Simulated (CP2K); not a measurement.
Runs of CP2K 2026.2 on InAs. Symmetry: P6_3mc, No. 186, hexagonal system. The conventional cell has a = 4.311 Å, b = 4.311 Å, c = 7.089 Å, α = 90.00°, β = 90.00°, γ = 120.00°. Around In (site symmetry 3m) lie 4 As at 2.64 to 2.65 Å. Around As (site symmetry 3m) lie 4 In at 2.64 to 2.65 Å. Measurements of this composition are mostly on another form, of space group No. 216.

| level | potentials or basis | smearing | EPS_DEFAULT | NGRIDS | points a segment of the path (NPOINTS) | bands added on the path | CUTOFF of the grids | gap on the mesh (eV) | pressure (GPa) | largest force (eV/Å) |
| --- | --- | --- | --- | --- | --- | --- | --- | --- | --- | --- |
| LDA | GTH_POTENTIALS In GTH-PADE-q13, As GTH-PADE-q5; TZVP-MOLOPT-PBE-GTH basis | fermi-dirac 0.05 eV | 1.0E-9 | 4 | 10 | 2 | 450 Ry | none | -2.1 | - |
| r2SCAN | POTENTIAL_UZH In GTH-SCAN-q13, As GTH-SCAN-q5; TZVP-MOLOPT-SCAN-GTH basis | fermi-dirac 0.0259 eV | 1.0E-10 | 4 | 8 | 4 | 675 Ry | none | -0.3 | (b) |
| TB-mBJ | POTENTIAL_UZH In GTH-PBE-q13, As GTH-PBE-q5; TZVP-MOLOPT-PBE-GTH basis | fermi-dirac 0.05 eV | 1.0E-10 | 5 | 10 | 2 | 675 Ry | none | - | - |
| PBEsol | POTENTIAL_UZH In GTH-PBE-q13, As GTH-PBE-q5; TZVP-MOLOPT-PBE-GTH basis | fermi-dirac 0.05 eV | 1.0E-9 | 4 | 6 | 2 | 450 Ry | none | 0.5 | (a) |

Alike in all rows: task band structure; no spin polarisation; cell as given; k mesh 7 × 7 × 4.

Q: Fill in the values left out.

A: (a) 0.01; (b) 0.02.

Caveats: spin-orbit coupling is left out, which moves the levels of the heavy elements; the basis of atomic orbitals isn't converged, which shifts pressures, moduli and gaps; the potentials were made for another functional, which shifts forces and pressure (some runs); this is a model potential without an energy functional, so only levels have meaning (some runs).

A k mesh can miss the band edges, and the runs leave out spin-orbit coupling on As, In.

A gap of «none» marks a metal or a gap under the smearing width.

Runs at the PBE level aren't shown here.

Wall-clock times with 4 atoms in the input: LDA band structure, 26 s; PBEsol band structure, 28 s; TB-mBJ band structure, 74 s; r2SCAN band structure, 92 s. They ran on 2 threads of AMD EPYC 9R45 (Zen 5). Launch command: `OMP_NUM_THREADS=2 cp2k.psmp -i inas_bands.inp -o inas_bands.out`. This isn't a like-for-like benchmark. The hosts were shared with other jobs, which can slow a run.
